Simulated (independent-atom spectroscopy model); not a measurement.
ScRu₃C: photoelectron survey

Material: ScRu₃C, density 8.928 g/cm³ (from a DFT-relaxed cell). Simulated survey. Each area is atoms × Dirac-Hartree-Slater cross section × dipole angular factor (unpolarised light) × TPP-2M mean free path, with flat transmission and tabulated elemental binding energies, so there are no chemical shifts. The TPP-2M gap parameter is set to 0, which shortens the paths if the solid is an insulator. Listed are full shells bound by more than 14 eV, with kinetic energy above 150 eV and area above 1 % of the strongest (a doublet is listed only if both partners pass the cuts on binding and kinetic energy, and then whole if its stronger partner passes 1 %); Auger lines and the 2s levels of N, O and F are left out, and shallow levels are bands in real solids.

Input settings:

```yaml
task: "xps"
elements: ["Sc", "Ru", "C"]
counts: [1, 3, 1]
density: 8.928   # g/cm^3
photon_energy: 1253.6   # eV
source_analyser_angle: 90   # deg
valence_electrons: 31
tpp_gap_parameter: 0.0   # eV
```

Conditions: photon energy 1253.6 eV, 90° between source and analyser.

Peaks as binding energy (eV) (assignment, relative intensity): 28.3 (Sc 3p, 3.5), 43.2 (Ru 4p3/2, 15.7), 46.3 (Ru 4p1/2, 8.0), 51.1 (Sc 3s, 2.2), 75.0 (Ru 4s, 7.8), 280.0 (Ru 3d5/2, 100.0), 284.2 (Ru 3d3/2, 68.7), 284.2 (C 1s, 5.2), 398.7 (Sc 2p3/2, 17.8), 403.6 (Sc 2p1/2, 9.1), 461.5 (Ru 3p3/2, 72.2), 483.3 (Ru 3p1/2, 35.1), 498.0 (Sc 2s, 10.9), 586.1 (Ru 3s, 25.3).
